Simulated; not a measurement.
MoPt: the effect of functional

MoPt:

```
CELL_PARAMETERS angstrom
2.87681 0.00000 0.00000
-1.43841 2.49139 0.00000
0.00000 0.00000 4.61588
ATOMIC_POSITIONS crystal
Pt 0.33333 0.66667 0.50000
Mo 0.66667 0.33333 0.00000
```

The cell comes from a database or a generator and needn't be the stable form of this composition.

The cell isn't the ideal one: volume scaled by 1.06.

Alike in all runs:

| Item | Value |
| --- | --- |
| Program | unnamed code |
| Task | single point |
| Potentials or basis | all-electron LAPW, scalar-relativistic |
| Cutoff | 248 eV (chosen from the basis error) |
| Basis error allowed | 0.001 eV/atom |
| k mesh | 11 × 11 × 6 |
| Occupations | fermi-dirac, width 0.05 eV |
| Spin | no spin polarisation |

Question: One run gave: pressure -19.3 GPa. Which functional did it use?
A. LDA
B. PBEsol
C. r2SCAN

Answer: C.

```tsv
functional	pressure (GPa)
LDA	-27.3
PBEsol	-23.0
r2SCAN	-19.3
```

Wall times with 2 atoms in the input: PBEsol single point, 83 s; LDA single point, 1.7 min; r2SCAN single point, 1.9 min. They ran on one thread of Intel Xeon at 2.5 GHz (Skylake/Cascade Lake). This isn't a like-for-like benchmark. The hosts were shared with other jobs. The program was a development build.
